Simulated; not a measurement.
Ti₂Ga₃: what symmetry allows forces and stress to be

```
CELL_PARAMETERS angstrom
6.02416 0.00000 0.00000
0.00000 6.02416 0.00000
0.00000 0.00000 3.96449
ATOMIC_POSITIONS crystal
Ti 0.31824 0.14400 0.50000
Ti 0.85600 0.31824 0.50000
Ti 0.68176 0.85600 0.50000
Ti 0.14400 0.68176 0.50000
Ga 0.00000 0.00000 0.00000
Ga 0.50000 0.50000 0.50000
Ga 0.21642 0.38374 0.00000
Ga 0.61626 0.21642 0.00000
Ga 0.78358 0.61626 0.00000
Ga 0.38374 0.78358 0.00000
```

All numbers below come from DFT PBE, scalar-relativistic, plane waves, PAW.

Cutoff 420 eV; k points 6×6×10 on the computed 10-atom cell (Γ-centred); Gaussian smearing, width 0.10 eV; no spin polarisation.

This distorted cell has space group P4/m, with 8 operations.

Q: Without a calculation: in which directions can each atom feel a force?

A: A force must be left unchanged by every operation that keeps its atom in place, so it lies in the space that those operations leave fixed. Atoms that the group maps onto each other feel forces of one size.
| atom | site symmetry | operations at the site | equivalent to atom | allowed force (Cartesian) |
| --- | --- | --- | --- | --- |
| Ti1 | m.. | 2 | 1 | in the plane normal to (0.00, 0.00, 1.00) |
| Ti2 | m.. | 2 | 1 | in the plane normal to (0.00, 0.00, 1.00) |
| Ti3 | m.. | 2 | 1 | in the plane normal to (0.00, 0.00, 1.00) |
| Ti4 | m.. | 2 | 1 | in the plane normal to (0.00, 0.00, 1.00) |
| Ga5 | 4/m.. | 8 | 5 | none |
| Ga6 | 4/m.. | 8 | 6 | none |
| Ga7 | m.. | 2 | 7 | in the plane normal to (0.00, 0.00, 1.00) |
| Ga8 | m.. | 2 | 7 | in the plane normal to (0.00, 0.00, 1.00) |
| Ga9 | m.. | 2 | 7 | in the plane normal to (0.00, 0.00, 1.00) |
| Ga10 | m.. | 2 | 7 | in the plane normal to (0.00, 0.00, 1.00) |

That leaves 4 independent force components of 30. A relaxation in this cell that keeps the symmetry moves the atoms in these directions alone.

Q: And the stress tensor?

A: It must be invariant under the point group, which leaves 2 independent components: yz, xz, xy vanish; xx = yy.

Q: Do the computed values obey this?

A: Yes. Forces (eV/Å):
```
Ti1 -0.837 -2.447  0.000
Ti2  2.447 -0.837  0.000
Ti3  0.837  2.447  0.000
Ti4 -2.447  0.837  0.000
Ga5  0.000  0.000  0.000
Ga6  0.000  0.000  0.000
Ga7 -2.015  0.569  0.000
Ga8 -0.569 -2.015  0.000
Ga9  2.015 -0.569  0.000
Ga10 0.569  2.015  0.000
```

Stress (GPa, compression positive, xx yy zz yz xz xy): 19.29 19.29 15.62 0.00 0.00 0.00. The program imposes the same operations on density, forces and stress, so this confirms the analysis and is no independent test of the calculation.

Cost: 1 run of about 1.2 core-minutes, on Arm Neoverse V1 (shared hosts).